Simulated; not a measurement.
A plane-wave DFT run (scalar-relativistic PAW potentials unless the input names others): input and command.

```yaml
crystal:
  lattice:
    - [2.7134434822, 0.0, 0.0]
    - [0.0, 2.7134434822, 0.0]
    - [0.0, 0.0, 3.2795750529]
  atoms:
    - { symbol: Zn, position: [0.5, 0.5, 0.5] }
    - { symbol: Ni, position: [0.0, 0.0, -0.0686064494] }
basis:
  ecutwfc: 420
kpoints:
  mp_grid: { grid: [22, 22, 18] }
hamiltonian:
  xc: pbe
  hubbard: { sites: [{ species: Ni, l: f, u_eff: 30.0 }] }
scf:
  occupations: { method: gaussian, width: 0.15 }
  max_iter: 80
output:
  forces: true
  eigenvalues: true
  stress: true
```

```bash
dft run input.yaml --threads 2 --pin off --max-ram 5120MiB --backend cpu --events-out ev --progress --plain --runs-dir out
```

Question: Will this input run?

Answer: The program refuses it, because of a U on a shell that isn't there (hamiltonian.hubbard: not typed → {"sites": [{"species": "Ni", "l": "f", "u_eff": 30.0}]}). Without that key it is accepted.

Abridged log:
```
Error: inconsistent input (hamiltonian.hubbard.sites[].l, hamiltonian.hubbard.sites[].shell): the file of Ni doesn't list 4f, and it can't be added: PBE doesn't bind the shell 4f of the free atom, whose level lies at +1.11 eV. Type an atom or ion with it (hamiltonian.pseudopotentials.projection_atoms), take another file or name another shell
```